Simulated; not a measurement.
**RbCl: the effect of functional**

RbCl:

```
Rb Cl
1.0
     0.00000    3.27400    3.27400
     3.27400    0.00000    3.27400
     3.27400    3.27400    0.00000
Rb Cl
1 1
Direct
  0.00000 0.00000 0.00000
  0.50000 0.50000 0.50000
```

Alike in all runs:

| Item | Value |
| --- | --- |
| Program | unnamed code |
| Task | band structure |
| Potentials or basis | all-electron LAPW, scalar-relativistic |
| Cutoff | 130 eV (chosen from the basis error) |
| Basis error allowed | 0.001 eV/atom |
| k mesh | 7 × 7 × 7 |
| Occupations | fermi-dirac, width 0.05 eV |
| Spin | no spin polarisation |

Problem. One run gave: gap on the mesh 4.60 eV; pressure -1.4 GPa. Which functional did it use?
A. r2SCAN
B. PBEsol
C. LDA

Solution. C.

```tsv
functional	gap on the mesh (eV)	pressure (GPa)
LDA	4.60	-1.4
PBEsol	4.89	0.0
r2SCAN	5.65	0.5
```

Cost: 3 timed runs behind this (inputs of 2 atoms) took 7.5 to 10 s of wall time each, on one thread of Intel Xeon Platinum 8375C (Ice Lake). The hosts were shared, so the times are rough. The program was a development build.
